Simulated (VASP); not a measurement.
# ZnSe: convergence, relaxation of the cell

ZnSe, P1 (no. 1), 2 atoms in the cell. PBEsol, relaxation of the cell; PAW potentials Se, Zn (PBE set). VASP 6.6.1.

Wanted: cell lengths a, b, c within 0.2 %; volume within 0.4 %.

Cell lengths a, b, c: deviations are given in % of the longest one.

The series start from Relaxations run in a row: 2; Cutoff ENCUT (eV): 400; Force threshold EDIFFG (eV/Å): -0.01; Relaxation method: conjugate gradient, POTIM 0.5; Precision mode: Accurate. Each series keeps the choices made before it, and each single choice may use up half of a tolerance. Times cover all steps of a run.

## Relaxations run in a row

| Relaxations run in a row | Cell lengths a, b, c, largest deviation against the largest value | Volume (Å³/atom) | Time (s) |
|---|---|---|---|
| 1 | 0.059 % | 22.39 | 82 |
| 2 | 0 % | 22.35 | 96 |
| 3 (reference) | 0 % | 22.35 | 110 |

Chosen: 1, the loosest value from which every tighter one stays within half of the tolerance.

## Cutoff ENCUT (eV)

| Cutoff ENCUT (eV) | Cell lengths a, b, c, largest deviation against the largest value | Volume (Å³/atom) |
|---|---|---|
| 250 | 0.61 % | 22.08 |
| 300 | 0.051 % | 22.42 |
| 350 | 0.14 % | 22.35 |
| 400 | 0.086 % | 22.39 |
| 450 | 0.0093 % | 22.44 |
| 500 | 0.012 % | 22.45 |
| 550 (reference) | 0 % | 22.44 |

Chosen: 450.

## Force threshold EDIFFG (eV/Å)

| Force threshold EDIFFG (eV/Å) | Cell lengths a, b, c, largest deviation against the largest value | Volume (Å³/atom) |
|---|---|---|
| -0.05 | 0.39 % | 22.46 |
| -0.02 | 0.005 % | 22.44 |
| -0.01 | 0.005 % | 22.44 |
| -0.005 | 0.005 % | 22.44 |
| -0.002 (reference) | 0 % | 22.44 |

Chosen: -0.02.

The chosen run and the next tighter one took the same steps, so the threshold itself isn't tested here.

## Relaxation method

| Relaxation method | Cell lengths a, b, c, largest deviation against the largest value | Volume (Å³/atom) |
|---|---|---|
| conjugate gradient, POTIM 0.5 | 0 % | 22.44 |
| conjugate gradient, POTIM 0.2 | 0.005 % | 22.44 |
| conjugate gradient, POTIM 1.0 | 0.01 % | 22.45 |
| quasi-Newton, POTIM 0.5 | 0.011 % | 22.44 |
| quasi-Newton, POTIM 0.5, at least 5 electronic steps | 0.011 % | 22.44 |
| velocity quench, POTIM 0.1 | 0.13 % | 22.46 |

Chosen: quasi-Newton, POTIM 0.5, at least 5 electronic steps; it ran faster than the first row here, though the host's load varied.

## Precision mode

| Precision mode | Cell lengths a, b, c, largest deviation against the largest value | Volume (Å³/atom) | Time (s) |
|---|---|---|---|
| Accurate | 0 % | 22.44 | 37 |
| Normal | 0.0093 % | 22.44 | 22 |
| High | 0.017 % | 22.44 | 34 |

Chosen: Normal.

## All choices together

| Input | Cell lengths a, b, c, largest deviation against the largest value | Volume (Å³/atom) |
|---|---|---|
| the program's own cutoff and thresholds (naive) | 0.18 % | 22.29 |
| chosen settings | 0.018 % | 22.44 |
| reference settings throughout | 0 % | 22.45 |

The tolerance is met.

Values of the reference run: Cell lengths a, b, c: 3.99, 3.989, 3.989 Å.

## The input

INCAR.step1:
```
PREC = Normal ; ENCUT = 450
EDIFF = 1E-7 ; ISMEAR = 0
SIGMA = 0.05 ; LREAL = F
LASPH = T ; NELM = 100
ALGO = Normal ; LWAVE = F
LCHARG = F ; GGA = PS
IBRION = 1 ; NSW = 80
ISIF = 3 ; EDIFFG = -0.02
POTIM = 0.5 ; ISYM = 0
KPAR = 4 ; NELMIN = 5
```

INCAR.step2, as INCAR.step1 but for:
```
- IBRION = 1
- NSW = 80
- ISIF = 3
- EDIFFG = -0.02
- POTIM = 0.5
- NELMIN = 5
+ NSW = 0
+ ISIF = 2
```

KPOINTS:
```
k-points
0
Gamma
  6 6 6
```

POSCAR.step1:
```
ZnSe
1.0
   -0.0119280000      2.9385830000      2.9198320000
    2.8977810000      0.0094650000      2.8984390000
    2.8930130000      2.9124220000      0.0142330000
Se Zn
1 1
Direct
    0.7443510000      0.7549400000      0.7551370000
    0.0056490000     -0.0049400000     -0.0051370000
```

POSCAR.step2:
```
ZnSe
1.0
   -0.0000050857      2.8211155171      2.8203824538
    2.8200521274     -0.0000601882      2.8203150998
    2.8200057098      2.8210557663      0.0000315189
Se Zn
1 1
Direct
    0.7500189655      0.7499809408      0.7499825768
   -0.0000189655      1.0000190592      1.0000174232
```

Commands (each step's output is kept before the next begins):
```
cat potpaw_PBE.64/Se/POTCAR potpaw_PBE.64/Zn/POTCAR > POTCAR
cp INCAR.step1 INCAR
cp POSCAR.step1 POSCAR
mpirun -np 4 vasp_std > vasp.out
# POSCAR: the CONTCAR of the step before
cp INCAR.step2 INCAR
cp POSCAR.step2 POSCAR
mpirun -np 4 vasp_std > vasp.out
```

Limits: the start was distorted on purpose (volume up by 6 %, random strain, atoms moved at random), so the space group given is the start's and not the crystal's.

The chosen input took VASP 6.6.1 22 s on 4 cores (Intel Xeon 6975P-C (Granite Rapids)), a shared host.

## An input that fails: cell relaxed at a low cutoff (with PREC = Low)

It runs to its end, but against the unchanged starting input it is off by 1.2 % in the cell lengths a, b, c, 3.4 % in the volume.

Changes against the starting input:
```
(all steps)
- PREC = Accurate
- ENCUT = 400
+ PREC = Low
+ ENCUT = 250
(POSCAR.step3)
-    0.0000580111      2.8179243879      2.8169232336
-    2.8161317828      0.0000764955      2.8167499085
-    2.8160599457      2.8177519040      0.0002052453
+   -0.0005275125      2.7885289595      2.7850545092
+    2.7825507142      0.0008022579      2.7835828223
+    2.7821138003      2.7866868475      0.0012885330
-    0.7499829664      0.7500068356      0.7500253926
-    0.0000170336      0.9999931644      0.9999746074
+    0.7497880249      0.7500581363      0.7501221414
+    0.0002119751      0.9999418637      0.9998778586
```
